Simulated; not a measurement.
Convergence of Na3N with the k-point mesh

These are results of DFT r2SCAN, scalar-relativistic, plane waves, PAW, not measurements.

```cif
data_structure
_symmetry_space_group_name_H-M 'P 1'
_symmetry_Int_Tables_number 1
_cell_length_a 4.7250
_cell_length_b 4.7250
_cell_length_c 4.7250
_cell_angle_alpha 90.000
_cell_angle_beta 90.000
_cell_angle_gamma 90.000
_cell_volume 105.49
loop_
_atom_site_label
_atom_site_type_symbol
_atom_site_fract_x
_atom_site_fract_y
_atom_site_fract_z
_atom_site_occupancy
Na1 Na 0.50000 0.00000 0.00000 1
Na2 Na 0.00000 0.50000 0.00000 1
Na3 Na 0.00000 0.00000 0.50000 1
N1 N 0.00000 0.00000 0.00000 1
```

* plane-wave cutoff: 500 eV
* occupation rule: Gaussian smearing, 0.1 eV
* spin treatment: unpolarised

The atoms stay fixed while the k-point mesh is varied. ΔE is the energy extrapolated to zero smearing, less that of the reference run (14×14×14). The cell isn't necessarily relaxed at this level. The meshes are Γ-centred. Pressure is positive in compression.

Tried: 1×1×1, 2×2×2, 4×4×4, 6×6×6, 8×8×8, 10×10×10, 12×12×12, 14×14×14. From which k-point mesh on does the energy per atom stay within 100, 10 and 1 meV of the reference?

2×2×2 for 100 meV, 4×4×4 for 10 meV, 6×6×6 for 1 meV. The reference itself isn't shown to be converged.

```tsv
mesh	ΔE (meV/atom)	P (GPa)	irreducible points
1×1×1	454	2.32	1
2×2×2	58.3	0.04	4
4×4×4	1.92	-0.22	10
6×6×6	0.12	-0.24	20
8×8×8	0.08	-0.24	35
10×10×10	0.00	-0.24	56
12×12×12	0.00	-0.24	84
14×14×14	0.00	-0.24	120
```

Timing: 8 timed runs behind this (r2SCAN single point; inputs of 4 atoms) took 0.94 to 6.3 s of wall time each (median 2 s), on 2 threads (processor not recorded). The program was a development build.
